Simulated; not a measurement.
# BaGaSnH: input and output

Input file of the program:

```yaml
crystal:
  lattice:
    - [4.619616, 0.0, 0.0]
    - [-2.309808, 4.000705, 0.0]
    - [0.0, 0.0, 5.368442]
  atoms:
    - { symbol: Ba, position: [0.0, 0.0, 0.0] }
    - { symbol: Ga, position: [0.6667, 0.3333, 0.5509] }
    - { symbol: H, position: [0.6667, 0.3333, 0.8737] }
    - { symbol: Sn, position: [0.3333, 0.6667, 0.4424] }
  symmetry: { tolerance: 0.0003 }
kpoints:
  mp_grid: { grid: [8, 8, 6], shift: [0, 0, 0] }
  band_path:
    path:
      - [0.0, 0.0, 0.0]
      - [0.5, 1.0e-08, 0.0]
      - [0.33333333, 0.33333335, 0.0]
      - [0.0, 0.0, 0.0]
      - [0.0, 0.0, 0.5]
      - [0.5, 1.0e-08, 0.5]
      - [0.33333333, 0.33333335, 0.5]
      - [0.0, 0.0, 0.5]
      - [0.5, 1.0e-08, 0.5]
      - [0.5, 1.0e-08, 0.0]
      - [0.33333333, 0.33333335, 0.5]
    npoints: 6
magnetization:
  spin_polarized: false
scf:
  occupations: { method: fermi_dirac }
  lower_state_search: "off"
  max_iter: 200
hamiltonian:
  pseudopotentials: { kind: paw }
  xc: pbe
basis:
  ecutwfc: 420
  fft_grid_basis: typed
output:
  forces: true
  stress: true
  eigenvalues: true
  bader: true
  populations: true
  elf: true
  write_potential: true
  volumetric_format: npy
  dos:
    e_range: [-12, 8]
    de: 0.05
    projected: { site_lists: { Ba: [Ba], Ga: [Ga], H: [H], Sn: [Sn] } }
checkpoint:
  read: saved_state
```

The saved state is an earlier solution for the same cell, perhaps on another mesh. 

Excerpt of what it printed:

```
Warning: the atoms were moved onto the symmetric positions of the space group found under crystal.symmetry.tolerance 3.0e-4 (fractional; no operation is sought that the atoms, as they stand in a round, miss by more than twice it, and no atom is moved by as much as it), and the run uses the moved positions.
Pseudopotentials: kind: paw
Pseudopotential: Ba, paw, valence charge 10, recommended cutoff 420 eV (normal), Ba.paw
Pseudopotential: Ga, paw, valence charge 13, recommended cutoff 420 eV (normal), Ga.paw
Pseudopotential: H, paw, valence charge 1, recommended cutoff 420 eV (normal), H.paw
Pseudopotential: Sn, paw, valence charge 14, recommended cutoff 420 eV (normal), Sn.paw
Functional definition: PBE
  exchange = pbe_x(kappa = kappa, mu = beta*pi^2/3)
  correlation = pbe_c(beta = beta)
Crystal: 4 atoms, lattice volume = 99.218 Å³
Basis set: ecut = 420 eV, 1919 PW (Γ), exchange–correlation on 64×64×72 points (8 copies of the dense FFT grid, shifted against one another)
Bands: 23, of which v1, the nominal top of the filled ones, is band 19 counted from 1 (18 counted from 0)
Symmetry: 6 space group operations
Space group: P3m1 (ITA 156), of the structure as read, at distance tolerance 1.4e-3 Å
k-points: 50 of 384 (time reversal used)
Initial density: read from a saved state, or passed on in memory by an earlier SCF of this step, an earlier step, the calling program or the single point that the run made first
Functional: x = pbe(κ = 0.804, μ = 0.2195), c = pbe(β = 0.0667)
SCF iter   1: F=—  Δρ=5.26e-4  dr2=2.77e-4
SCF iter   2: F=—  Δρ=3.27e-4  dr2=1.27e-4
SCF iter   3: F=—  Δρ=7.25e-5  dr2=8.70e-6
SCF iter   4: F=—  Δρ=5.01e-5  dr2=4.03e-6
SCF iter   5: F=—  Δρ=1.90e-5  dr2=1.02e-6
SCF iter   6: F=—  Δρ=5.95e-6  dr2=1.30e-7
SCF iter   7: F=-15774.6713 eV  Δρ=1.95e-6  dr2=1.11e-8
Free energy (F): -15774.6713 eV
Harris-Foulkes:  -15774.6713 eV  (|F-HF|=4.69e-9)
Internal energy: -15774.6666 eV  (E = F + TS)
E sigma→0 (E₀):  -15774.6690 eV
Entropy (-TS):   -0.0047 eV (-1.178 meV/atom)
Fermi energy:    8.3425 eV
--- Per-component energies (eV) ---
  E_band       = -214.1795
  E_kinetic    = 484.5502
  E_local      = -3712.9035  (includes V_loc(G=0)·N_el)
  E_nonlocal   = 449.6417
  E_hartree    = 1834.9150
  E_xc         = -628.5506
  E_vxc        = -301.3066  (∫ρ·V_xc dr)
  E_paw        = -11352.0524  (= ΣΔE_a)
  E_vpaw       = -803.9879  (= ΣTr[D̂ρ^β])
  E_aug_tail   = -0.0012  (compensation charges beyond the density's cutoff)
  E_ewald      = -2850.2658
  E_smearing   = -0.0047  (= −TS)
--- Forces (eV/Å), atoms counted from 1 ---
  atom   1  Ba     0.0000     0.0000    -0.3147
  atom   2  Ga     0.0000     0.0000     0.2867
  atom   3  H      0.0000     0.0000     0.1162
  atom   4  Sn     0.0000     0.0000    -0.0882
--- Stress (GPa, compression-positive) ---
       -0.2800       0.0000       0.0000
        0.0000      -0.2800       0.0000
        0.0000       0.0000      -0.0911
  P = ⅓ Tr σ = -0.2171 GPa (-2.171 kbar)
--- Löwdin populations: 4 sites ---
  site symbol       q [e]
     0     Ba      8.2521
     1     Ga     13.5816
     2      H      1.2803
     3     Sn     14.5790
  spilling = 0.0081 (of n_electrons = 38.0000)
```

Origin: a database entry at a rescaled volume.

Timing: the run behind this (4 atoms in its input) took 37 s (wall time) on one thread (processor not recorded). The program was a development build.
